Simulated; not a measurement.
Wanted: the native input for a run.

```
Task                : projected density of states
Functional          : r2SCAN
Potentials or basis : built-in PAW
Cutoff              : 500 eV (not typed: the program's choice for these potentials)
k mesh              : 8 × 8 × 8
Occupations         : fermi-dirac, width 0.05 eV
Spin                : collinear spin, ferromagnetic start
Starting moments    : [1.0, 0.0] μB
Hubbard terms       : Yb f U = 3 eV
Hubbard projectors  : ortho-atomic (the default)
Double counting     : fll (the default)
```

YbSe:

```
Yb Se
1.0
     0.00000    2.93350    2.93350
     2.93350    0.00000    2.93350
     2.93350    2.93350    0.00000
Yb Se
1 1
Direct
  0.00000 0.00000 0.00000
  0.50000 0.50000 0.50000
```

One way to write it, as run:

input.yaml

```yaml
crystal:
  lattice:
    - [0.0, 2.9335, 2.9335]
    - [2.9335, 0.0, 2.9335]
    - [2.9335, 2.9335, 0.0]
  atoms:
    - { symbol: Yb, position: [0.0, 0.0, 0.0], spin: 1.0 }
    - { symbol: Se, position: [0.5, 0.5, 0.5] }
hamiltonian:
  xc: r2scan
  pseudopotentials: { kind: paw }
  hubbard: { sites: [{ species: Yb, l: f, u_eff: 3.0 }] }
magnetization:
  spin_polarized: true
kpoints:
  mp_grid: { grid: [8, 8, 8] }
scf:
  occupations: { method: fermi_dirac, width: 0.05 }
  n_extra_bands: 6
output:
  forces: true
  stress: true
  eigenvalues: true
  dos: { projected: true, de: 0.05, nscf_kmesh: { grid: [12, 12, 12] } }
```

Potentials or basis: built-in PAW.

Command:

```console
$ dft run input.yaml --threads 2 --pin off --max-ram 5632MiB --backend cpu --events-out ev --progress --plain --runs-dir out
```

It gave:

| Quantity | Value |
| --- | --- |
| Pressure | 0.6 GPa |
| Band gap on the k mesh | 0.31 eV, indirect (least direct gap 0.53 eV) |
| Net moment | 0.00 μB per cell |
| Absolute moment | 0.00 μB per cell |

Caveat: the magnetic or orbital state may not be the lowest; spin-orbit coupling is left out, which moves the levels of the heavy elements; the PAW data sets come from PBE, with cores solved anew for the run's functional, which leaves a small shift of forces and pressure; the density of states is complete only up to the lowest level of the last band computed; the starting moments weren't kept.

Run time: 11 s on 2 threads of Intel(R) Xeon(R) 6975P-C (Granite Rapids), on a shared host, peak memory 0.65 GiB.
